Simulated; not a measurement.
LuHg

```xyz
2
Lattice="3.6070 0.0000 0.0000 0.0000 3.6070 0.0000 0.0000 0.0000 3.6070" Properties=species:S:1:pos:R:3 pbc="T T T"
Lu    1.8035    1.8035    1.8035
Hg    0.0000    0.0000    0.0000
```

Atoms are numbered in the order listed.

The conventional cell has a = 3.607 Å, b = 3.607 Å, c = 3.607 Å, α = 90.00°, β = 90.00°, γ = 90.00°. Lu (atom 1) is surrounded by 8 Hg at 3.12 Å. Around Hg (atom 2) lie 8 Lu at 3.12 Å.

The cell is COD entry 1523433, as deposited and not checked against the literature; nothing was relaxed.

Spin–orbit coupling is left out, though it moves levels of the heavy atoms by tenths of an eV or more.

Levels of theory: DFT, PBE, all-electron LAPW, scalar-relativistic; DFT, PBE, PAW with the program's default frozen-core files, scalar-relativistic.

For LAPW: a Γ-centred 10×10×10 k mesh, Fermi–Dirac smearing of 0.05 eV, basis error target 0.25 meV/atom, no spin polarisation. PAW takes a cutoff of 420 eV at this cell. The runs share mesh, smearing and spin set-up. Values come from LAPW unless marked.

```
Pressure at this cell                                                                                                  : 3.05 GPa
Band gap                                                                                                               : none: with an odd electron count and no spin polarisation the bands can't all be full, a metal in this set-up (spin order or a larger cell could open a gap)
Density of states at the Fermi level (0.2 eV bin)                                                                      : 1.37 states/eV per cell
Löwdin charges (with 0.52 e of the cell spilling out of the atomic basis, so their sizes and signs hang on that basis) : Lu1 -0.48, Hg2 1.00 e
Bader charges (from the PAW run)                                                                                       : Lu1 +1.48, Hg2 -1.48 e
Volume per atom                                                                                                        : 23.46 Å³
```

Run times: of two timed runs behind this (inputs of 2 atoms), the shorter took 17 s of wall time and the longer 53 s, on one thread (processor not recorded). Launch command: `dft run input.yaml --threads 1 --pin off --max-ram 2048MiB --backend cpu --events-out ev --progress --plain --runs-dir out`. The program was a development build.
